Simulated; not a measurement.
**WN: equation of state**

One table from this session's results is given with a row withheld; the runs are named, their logs left out.

Computed with an electronic-structure code (DFT PBE, scalar-relativistic, unless a step's input says otherwise).

**Starting point**

The structure is cubic, space group Fm-3m (No. 225). Conventional cell: a = 4.130 Å, b = 4.130 Å, c = 4.130 Å, α = 90.00°, β = 90.00°, γ = 90.00°. W (site symmetry m-3m) has 6 N at 2.06 Å as nearest neighbours. N (site symmetry m-3m) has 6 W at 2.06 Å as nearest neighbours.

Structure file:

```
W N
1.0
     0.00000    2.06500    2.06500
     2.06500    0.00000    2.06500
     2.06500    2.06500    0.00000
W N
1 1
Direct
  0.00000 0.00000 0.00000
  0.50000 0.50000 0.50000
```

The cell comes from a crystallographic database entry that wasn't checked; take it as a given geometry, which may be far from equilibrium.

Atoms are numbered in the order of the input: W1, N2.

Set-up of the first run:

input.yaml reads:

```yaml
crystal:
  lattice:
    - [0.0, 2.0299932372, 2.0299932372]
    - [2.0299932372, 0.0, 2.0299932372]
    - [2.0299932372, 2.0299932372, 0.0]
  atoms:
    - { symbol: W, position: [0.0, 0.0, 0.0] }
    - { symbol: "N", position: [0.5, 0.5, 0.5] }
kpoints:
  mp_grid: { grid: [14, 14, 14] }
scf:
  occupations: { method: fermi_dirac, width: 0.08 }
hamiltonian:
  xc: pbe
  pseudopotentials: { kind: all_electron, lapw: { basis_error: 0.00025 } }
output:
  forces: true
  stress: true
  eigenvalues: true
```

Among the steps run: Volume × 0.95, LAPW; Volume × 0.95, PAW; Volume × 0.95, crystal datasets; Volume × 0.975, LAPW; Volume × 0.975, PAW; Volume × 1.025, LAPW; Volume × 1.025, PAW; Volume × 1.05, LAPW; Volume × 1.05, PAW; Volume × 1.05, crystal datasets.

One of the session's tables, all rows but one given; the rest of the session is left out.

It belongs to the step «Fits». 

| method | volume (Å³/atom) | pressure (GPa) |
| --- | --- | --- |
| LAPW | 8.365 | 117.88 |
| LAPW | 8.585 | 97.51 |
| LAPW | 8.806 | 79.48 |
| LAPW | 9.026 | 63.50 |
| LAPW | 9.246 | 49.33 |
| PAW | 8.365 | 117.95 |
| PAW | 8.585 | ? |
| PAW | 8.806 | 79.45 |
| PAW | 9.026 | 63.43 |
| PAW | 9.246 | 49.22 |
| crystal datasets | 8.365 | 117.88 |
| crystal datasets | 8.806 | 79.48 |
| crystal datasets | 9.246 | 49.33 |

**Question.** Estimate the row for PAW, 8.585.

As computed: pressure (GPa): 97.52. In the column «pressure (GPa)» it lies between LAPW, 8.585 (97.51) and LAPW, 8.365 (117.88).

Caveats from the session: Warnings in the runs' records: gradients without spin orbit, crystal datasets made.

Time and hardware: 13 timed runs behind this (inputs of 2 atoms) took 1.2 to 15 s of wall time each (median 11 s), on one thread (processor not recorded). The program was a development build.
